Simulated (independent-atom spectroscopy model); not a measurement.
# Simulated characterisation of Cs₂WCl₆

Density 4.092 g/cm³ (from a cell in the Crystallography Open Database); formula mass 662 g/mol; mass fractions Cs 40.1 %, W 27.8 %, Cl 32.1 %.

**Electron backscattering and penetration.** Simulated by single-scattering Monte Carlo in a thick homogeneous target (6000 tracks per energy, so values carry statistical noise): Dirac partial-wave elastic cross sections of free atoms and continuous slowing down by the Joy-Luo formula, without straggling or secondary electrons. Tracks are followed down to 3 % of the beam energy or 100 eV, whichever is larger.

Beam tilt 45° from the normal.

| beam (keV) | backscatter coefficient | mean exit energy / beam energy | depth holding 99 % of tracks (nm) | median deposition depth (nm) | radius holding 90 % of exits (nm) |
| --- | --- | --- | --- | --- | --- |
| 2 | 0.42 | 0.71 | 67 | 17 | 37 |
| 7 | 0.45 | 0.76 | 420 | 110 | 230 |
| 20 | 0.47 | 0.77 | 2200 | 610 | 1300 |

**Microprobe k-ratios.** Simulated microprobe data: single-scattering Monte Carlo (8000 tracks, Dirac elastic cross sections, Joy-Luo stopping), k-ratios against notional pure-element standards, absorption on the way out, no fluorescence or Coster-Kronig feeding. H to Be give no line.

Beam 25 keV at normal incidence, take-off angle 40°.

```
 line  mass share (%)  k-ratio  k / mass fraction  escaping fraction  mean depth (nm)
Cs Lα            40.1    0.335               0.83               0.74              930
 W Lα            27.8    0.239               0.86               0.91              790
Cl Kα            32.1    0.214               0.67               0.52             1000
```

Of two timed runs behind this (inputs of 9 atoms), the shorter needed 0.96 s of wall time and the longer 1.2 s, on one thread of Intel Xeon at 2.6 GHz (Ice Lake). The hosts were shared, so the times are rough.
